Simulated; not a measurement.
CdO₂ (Pa-3) from a database structure, relaxed with r2SCAN: it is cubic, Pa-3 (No. 205); a = 5.313 Å in the conventional setting, 12.50 Å³ an atom. Cd is surrounded by 6 O at 2.31 Å; O is surrounded by 1 O at 1.49 Å and 3 Cd at 2.31 Å. The primitive cell holds 12 atoms in 150.00 Å³. The values are computed, spin-unpolarised, and not measurements.

Computed values: HSE06 (4×4×4) gives a least gap of 3.15 eV, with the direct gap within 0.05 eV of it. r2SCAN's ε∞ is 3.91.

**What is the density?** The cell holds 4 Cd, 8 O: M = 4×112.414 + 8×15.999 = 577.65 u in V = 150.00 Å³. ρ = 1.66054 × M/V = 1.66054 × 577.65/150.00 = 6.395 g/cm³, for the static r2SCAN lattice.

**At what wavelength does absorption set in by HSE06, excitons left aside?** λ = 1239.84 eV nm/E: 394 nm for the least gap.

**What refractive index and reflectivity at normal incidence follow, below the gap and above the phonons?** n = √3.91 = 1.977; R = ((n − 1)/(n + 1))² = (0.977/2.977)² = 10.8 % a face.

Spin-orbit coupling is left out.

The meshes of the hybrids are coarse, so their gaps aren't converged to the digits shown.

For a response run the program warns that the ground state's bands aren't all converged, so ε∞ carries an extra error.

Timing: 5 timed runs behind this (inputs of 12 atoms) needed 26 s to 2 min of wall time each (median 46 s), on one NVIDIA H100 GPU, with 2 threads of AMD EPYC 7R13 (Zen 3). For example: r2SCAN relaxation, 38 s; HSE06 single point, 2 min. The times give a sense of scale, and aren't a controlled comparison. The hosts were shared, and the program was a development build.
